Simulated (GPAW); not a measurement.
Crystal: AlAs.

```
CELL_PARAMETERS angstrom
0.00000 2.83040 2.83040
2.83040 0.00000 2.83040
2.83040 2.83040 0.00000
ATOMIC_POSITIONS crystal
As 0.75000 0.75000 0.75000
Al 0.00000 0.00000 0.00000
```

Base run:

```yaml
Program: GPAW 26.7.0
Functional: optB88-vdW
Potentials_or_basis: GPAW PAW data sets (gpaw-data 1.2.1)
Cutoff: 600 eV
Basis: pw
k_mesh: 8 × 8 × 8
Occupations: fermi-dirac, width 0.05 eV
Spin: spin-orbit coupling, no magnetisation
```

Its results: band gap on the k mesh 1.42 eV, indirect (least direct gap 2.01 eV).

**Question.** The run is repeated on the same cell with these changes: functional from optB88-vdW to vdW-DF2; spin axis theta (degrees) from 90 to 0. What comes out?

**Answer.** Band gap on the k mesh 1.61 eV, indirect (least direct gap 1.99 eV).

Caveats: spin-orbit coupling was added after a scalar SCF, so levels and gaps hold it while energy, forces, pressure and moments don't; this program's spin-orbit splittings come out too wide for heavy elements.

Wall time of the runs with 2 atoms in the input: optB88-vdW band structure, 19 s on one thread of AMD EPYC 9R14 (Zen 4); vdW-DF2 band structure, 40 s on one thread of Arm Neoverse V1. The times give a sense of scale, and aren't a controlled comparison. The hosts were shared, so the times are rough.
